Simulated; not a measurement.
**Sb2Au: under pressure**

An exercise on one series of results from a longer session: the logs are not shown, and one member is left open.

Program: an electronic-structure code. Level of theory: DFT r2SCAN, scalar-relativistic, plane waves, PAW. These are calculated values, not measurements.

2 further runs of the same task are left out: 2 set aside as unsound or not needed.

## Starting point

The structure is cubic, space group Fm-3m (No. 225). The conventional cell has a = 6.837 Å, b = 6.837 Å, c = 6.837 Å, α = 90.00°, β = 90.00°, γ = 90.00°. Sb (site symmetry -43m) is surrounded by 4 Au at 2.96 Å. Au (site symmetry m-3m) has 8 Sb at 2.96 Å in its first shell of neighbours.

As a file:

```cif
data_structure
_symmetry_space_group_name_H-M 'Fm-3m'
_symmetry_Int_Tables_number 225
_cell_length_a 6.8375
_cell_length_b 6.8375
_cell_length_c 6.8375
_cell_angle_alpha 90.000
_cell_angle_beta 90.000
_cell_angle_gamma 90.000
_cell_volume 319.66
loop_
_atom_site_label
_atom_site_type_symbol
_atom_site_symmetry_multiplicity
_atom_site_Wyckoff_symbol
_atom_site_fract_x
_atom_site_fract_y
_atom_site_fract_z
_atom_site_occupancy
Sb1 Sb 8 c 0.25000 0.75000 0.75000 1
Au1 Au 4 a 0.00000 0.00000 0.00000 1
```

It is the result of an earlier relaxation at this level (volume 26.64 Å³/atom; gap on the mesh: none (metal)).

The first run:

Input file input.yaml:

```yaml
crystal:
  lattice:
    - [0.0, 3.4510998672, 3.4510998672]
    - [3.4510998672, 0.0, 3.4510998672]
    - [3.4510998672, 3.4510998672, 0.0]
  atoms:
    - { symbol: Sb, position: [0.25, 0.25, 0.25] }
    - { symbol: Sb, position: [0.75, 0.75, 0.75] }
    - { symbol: Au, position: [0.0, 0.0, 0.0] }
basis:
  ecutwfc: 500
kpoints:
  mp_grid: { grid: [10, 10, 10] }
hamiltonian:
  xc: r2scan
scf:
  occupations: { method: gaussian, width: 0.1 }
output:
  forces: true
  stress: true
  eigenvalues: true
relax:
  adjacent_minimum: "off"
  f_tol: 0.008
  max_steps: 50
  cell: { stress_tol: 0.08, p_target: -3.0 }
```

Command:

```console
$ dft run input.yaml --threads 1 --pin off --max-ram 2560MiB --backend cpu --events-out ev --progress --plain --runs-dir out
```

Steps of the session up to this table: Relaxing at -3 GPa; Target pressure 3 GPa; 8 GPa; Target pressure 15 GPa; Target pressure 30 GPa; 60 GPa.

One of the session's tables, all rows but one given; the rest of the session is left out.

It belongs to the step «Volume, cell and gap against pressure». Lengths are those of the vectors of the cell that was run:

| P (GPa) | V (Å³/atom) | a (Å) | b (Å) | c (Å) | ΔH (eV/atom) |
| --- | --- | --- | --- | --- | --- |
| -3 | 27.81 | 4.905 | 4.905 | 4.905 | -0.509 |
| 0 | 26.64 | 4.835 | 4.835 | 4.835 | 0.000 |
| 3 | ? | ? | ? | ? | ? |
| 8 | 24.51 | 4.702 | 4.702 | 4.702 | 1.273 |
| 15 | 23.23 | 4.619 | 4.619 | 4.619 | 2.311 |
| 30 | 21.32 | 4.489 | 4.489 | 4.489 | 4.390 |
| 60 | 18.98 | 4.318 | 4.318 | 4.318 | 8.142 |

Q: Estimate the row for P (GPa) = 3 from the others.

Worked estimate for «V (Å³/atom)». A straight line through the neighbours (0, 26.64) and (8, 24.51) gives 26.64 + (24.51 − 26.64) × (3 − 0) / (8 − 0) = 25.84; a parabola fitted to 4 rows on both sides gives 25.76.

The run gave: V (Å³/atom): 25.72; a (Å): 4.779; b (Å): 4.779; c (Å): 4.779; ΔH (eV/atom): 0.490. In «V (Å³/atom)» the line misses by +0.12 and the parabola by +0.04.

ΔH is E + PV over the energy at zero pressure; a, b and c are the vectors of the computed cell. 

Time and hardware: 7 timed runs behind this (inputs of 3 atoms) needed 15 to 32 s of wall time each (median 19 s), on one thread of AMD EPYC 9R45 (Zen 5) or Arm Neoverse V1. Among them: r2SCAN cell relaxation, 32 s. The hosts were shared with other jobs. The program was a development build.
